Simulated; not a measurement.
**What DFT gives for Ba₂NaReO₆**

```
CELL_PARAMETERS angstrom
0.00000 4.15534 4.15534
4.15534 0.00000 4.15534
4.15534 4.15534 0.00000
ATOMIC_POSITIONS crystal
Na 0.50000 0.50000 0.50000
Ba 0.25000 0.25000 0.25000
Ba 0.75000 0.75000 0.75000
Re 0.00000 0.00000 0.00000
O 0.77600 0.22400 0.22400
O 0.22400 0.77600 0.22400
O 0.22400 0.77600 0.77600
O 0.77600 0.22400 0.77600
O 0.22400 0.22400 0.77600
O 0.77600 0.77600 0.22400
```

Level: PBE, no spin polarisation; 420 eV; 6×6×6 Γ-centred mesh; fermi-dirac occupations (width 0.022 eV); the program, fixed geometry.

Question: Is the cell too large or too small?

Answer: The pressure is 5.2 GPa (compression positive), so with the atoms held at these fractions the cell would first expand; the forces are large, so a full relaxation may end otherwise.

Question: Where is the largest force?

Answer: The largest is on O10 (and as large on other atoms): 1.02 eV/Å, components (0.00, 0.00, -1.02). It makes 180° with the line to a nearest neighbour, Re4 at 1.86 Å, pointing away from it.

Question: What is the band gap?

Answer: The gap is 2.17 eV, indirect (the least direct gap found is 2.22 eV). A semilocal functional usually gives too small a gap.

Question: Give the Bader charges.

Answer: Bader charges in e: Ba +1.59, Na +0.86, Re +3.00, O -1.17. In the mean Re gives up most and O takes most.

Origin: a database entry at a rescaled volume. Caveats: no spin-orbit coupling, which can shift this gap by tenths of an eV.

Cost: the run behind this (10 atoms in its input) took 85 s (wall time) on one thread (processor not recorded). The program was a development build.
